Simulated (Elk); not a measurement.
## Deforming CaS

```
CELL_PARAMETERS angstrom
0.00000 2.85237 2.85237
2.85237 0.00000 2.85237
2.85237 2.85237 0.00000
ATOMIC_POSITIONS crystal
Ca 0.00000 0.00000 0.00000
S 0.50000 0.50000 0.50000
```

Atom numbers follow the list: Ca1, S2.

The conventional cell has a = 5.705 Å, b = 5.705 Å, c = 5.705 Å, α = 90.00°, β = 90.00°, γ = 90.00°. Around Ca (atom 1) lie 6 S at 2.85 Å. S (atom 2) is surrounded by 6 Ca at 2.85 Å.

The cell is the one relaxed in the Materials Project (mp-1672), not relaxed further here; entries there can be hypothetical.

Level of theory: DFT, PBE, all-electron APW+lo, Dirac cores, scalar-relativistic bands in Elk 11.2.3 with local patches.

Settings: a Γ-centred 8×8×8 k mesh, Fermi–Dirac smearing of 0.0136 eV, R·Kmax = 8 on the mean sphere radius, lmax = 10, no spin polarisation; local orbitals for empty d or f shells were added to the species files; no run of a second program bears this one out, and levels, gaps and moments can depend on Elk's basis and start.

Semilocal functionals give too small gaps.

x, y and z are the Cartesian axes of the cell as listed; fractional coordinates follow a strain, and an engineering shear is twice the off-diagonal strain component.

Vzz stands for the principal value of largest size of the field-gradient tensor, whatever its axis.

(1) With this change (equal xy, yz and zx engineering shear strains of -3 %), what becomes of the field gradients and gap?

(2) With this change (equal xy, yz and zx engineering shear strains of -1 %), what becomes of the field gradients and gap?

(3) With this change (equal xy, yz and zx engineering shear strains of +2 %), what becomes of the field gradients and gap?

(4) With this change (equal xy, yz and zx engineering shear strains of -2 %), what becomes of the field gradients and gap?

(5) With this change (equal xy, yz and zx engineering shear strains of +3 %), what becomes of the field gradients and gap?

Results:

(1) Vzz in 10²¹ V/m²: Ca1 0 → 0.38 (η = 0.00), S2 0 → -0.76 (η = 0.00); gap on the k mesh 2.37 → 2.22 eV.

(2) Vzz in 10²¹ V/m²: Ca1 0 → 0.13 (η = 0.00), S2 0 → -0.26 (η = 0.00); gap on the k mesh 2.37 → 2.32 eV.

(3) Vzz in 10²¹ V/m²: Ca1 0 → -0.25 (η = 0.00), S2 0 → 0.55 (η = 0.00); gap on the k mesh 2.37 → 2.32 eV.

(4) Vzz in 10²¹ V/m²: Ca1 0 → 0.26 (η = 0.00), S2 0 → -0.52 (η = 0.00); gap on the k mesh 2.37 → 2.27 eV.

(5) Vzz in 10²¹ V/m²: Ca1 0 → -0.38 (η = 0.00), S2 0 → 0.85 (η = 0.00); gap on the k mesh 2.37 → 2.28 eV.

Run times: 6 timed runs behind this (inputs of 2 atoms) needed 32 to 53 s of wall time each (median 53 s), on one thread of Arm Neoverse N1 or Intel Xeon 6975P-C (Granite Rapids). Launch command: `OMP_NUM_THREADS=1 elk`. The hosts were shared with other jobs.
